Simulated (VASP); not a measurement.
Wanted: the native input for a VASP 6.6.1 run.

```yaml
Task: single point
Functional: r2SCAN
Potentials_or_basis: VASP PAW PBE potentials, release 64 (H, Rh_pv)
Cutoff: 520 eV
k_mesh: 11 × 11 × 11
Occupations: methfessel-paxton, width 0.2 eV
Spin: no spin polarisation
Dipole_correction: no
Further_INCAR_settings: ALGO = Normal; EDIFF = 1e-06; NBANDS = 15
```

Crystal: HRh.

```
H Rh
1.0
     0.00000    2.01250    2.01250
     2.01250    0.00000    2.01250
     2.01250    2.01250    0.00000
H Rh
1 1
Direct
  0.50000 0.50000 0.50000
  0.00000 0.00000 0.00000
```

The cell comes from a database or a generator and needn't be the stable form of this composition.

The input as run:

POSCAR

```
HRh
1.0
    0.0000000000      2.0125000000      2.0125000000
    2.0125000000      0.0000000000      2.0125000000
    2.0125000000      2.0125000000      0.0000000000
H Rh
1 1
Direct
    0.5000000000      0.5000000000      0.5000000000
    0.0000000000      0.0000000000      0.0000000000
```

INCAR.step1

```
PREC = Accurate
ENCUT = 520
ISMEAR = 1
SIGMA = 0.2
LREAL = F
LASPH = T
NELM = 100
NBANDS = 15
GGA = PE
ALGO = Normal
EDIFF = 1E-4
LWAVE = T
LCHARG = F
```

INCAR.step2

```
PREC = Accurate
ENCUT = 520
EDIFF = 1E-6
ISMEAR = 1
SIGMA = 0.2
LREAL = F
LASPH = T
NELM = 100
ALGO = Normal
ISIF = 2
LWAVE = F
LCHARG = F
METAGGA = R2SCAN
LMIXTAU = T
NBANDS = 15
ISTART = 1
```

KPOINTS

```
Automatic mesh
0
Gamma
  11 11 11
```

Potentials or basis: VASP PAW PBE potentials, release 64 (H, Rh_pv).

Command:

```console
$ cat potpaw_PBE.64/H/POTCAR potpaw_PBE.64/Rh_pv/POTCAR > POTCAR
$ cp INCAR.step1 INCAR
$ mpirun -np 1 vasp_std > vasp.out
$ cp INCAR.step2 INCAR
$ mpirun -np 1 vasp_std > vasp.out
```

Results of the run:

```json
{
  "Pressure": "-2.2 GPa",
  "Band gap on the k mesh": "none (metal or under the smearing width)"
}
```

Caveat: the PAW data sets were made with another functional, which shifts forces and pressure a little.

Wall time 16 s on 1 thread of Intel(R) Xeon(R) 6975P-C (Granite Rapids), on a shared host, peak memory 0.15 GiB.
